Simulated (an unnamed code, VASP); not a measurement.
**One calculation of AlAs, two programs**

The input INCAR:

```
PREC = Accurate
ENCUT = 520
EDIFF = 1E-7
ISMEAR = -1
SIGMA = 0.05
LREAL = False
LASPH = True
NELM = 80
ALGO = Normal
ISIF = 2
LWAVE = False
LCHARG = False
GGA = PE
NBANDS = 16
```

File KPOINTS:

```
Automatic mesh
0
Gamma
  8 8 5
```

Contents of POSCAR:

```
AlAs
1.0
    3.8591340444      0.0000000000      0.0000000000
   -1.9295670223      3.3421081191      0.0000000000
    0.0000000000      0.0000000000      6.1130896964
As Al
2 2
Direct
    0.3333333333      0.6666666667      0.2500000000
    0.6666666667      0.3333333333      0.7500000000
    0.0000000000      0.0000000000      0.0000000000
    0.0000000000      0.0000000000      0.5000000000
```

input.yaml

```yaml
crystal:
  lattice:
    - [3.8591340444, 0.0, 0.0]
    - [-1.9295670223, 3.3421081191, 0.0]
    - [0.0, 0.0, 6.1130896964]
  atoms:
    - { symbol: As, position: [0.3333333333, 0.6666666667, 0.25] }
    - { symbol: As, position: [0.6666666667, 0.3333333333, 0.75] }
    - { symbol: Al, position: [0.0, 0.0, 0.0] }
    - { symbol: Al, position: [0.0, 0.0, 0.5] }
hamiltonian:
  xc: pbe
  pseudopotentials: { kind: paw }
kpoints:
  mp_grid: { grid: [8, 8, 5] }
scf:
  occupations: { method: fermi_dirac, width: 0.05 }
output:
  forces: true
  stress: true
  eigenvalues: true
```

Change from the starting cell: volume scaled by 1.06.

Alike in both runs: task single point; functional PBE; k mesh 8 × 8 × 5; occupations fermi-dirac, width 0.05 eV; no spin polarisation.

```csv
,VASP,unnamed code
version,VASP 6.6.1,unnamed code
potentials or method,"VASP PAW PBE potentials, release 64 (As, Al)",unnamed-code PAW
plane-wave cutoff (eV),520,420
valence electrons in the cell,16,36
```

VASP gave:

| Quantity | Value |
| --- | --- |
| gap on the k mesh at the Fermi level (eV) | none |
| pressure (GPa) | -4.2 |
| largest component of the traceless stress (GPa) | 0.10 |

Task: What did the unnamed code give for the same quantities?

Result: gap on the k mesh at the Fermi level (eV): none; pressure (GPa): -4.4; largest component of the traceless stress (GPa): 0.10.

A gap of «none» marks a metal or a gap that the smearing closes. The two sets of potentials don't hold the same shells in valence.

Cost of the runs:

|  | VASP | unnamed code |
| --- | --- | --- |
| wall time | not given | 5.5 s |
| run on | 1 core | 2 threads |
| processor | Intel Xeon Platinum 8259CL (Skylake/Cascade Lake) | Intel Xeon at 2.5 GHz (Skylake/Cascade Lake) |
| launch command | `mpirun -np 1 vasp_std > vasp.out` | `dft run input.yaml --threads 2 --pin off --max-ram 5120MiB --backend cpu --events-out ev --progress --plain --runs-dir out` |

Each time is that of a single run on a host shared with other jobs, which can slow it. A time includes anything else that the run computed. The unnamed code was a development build.
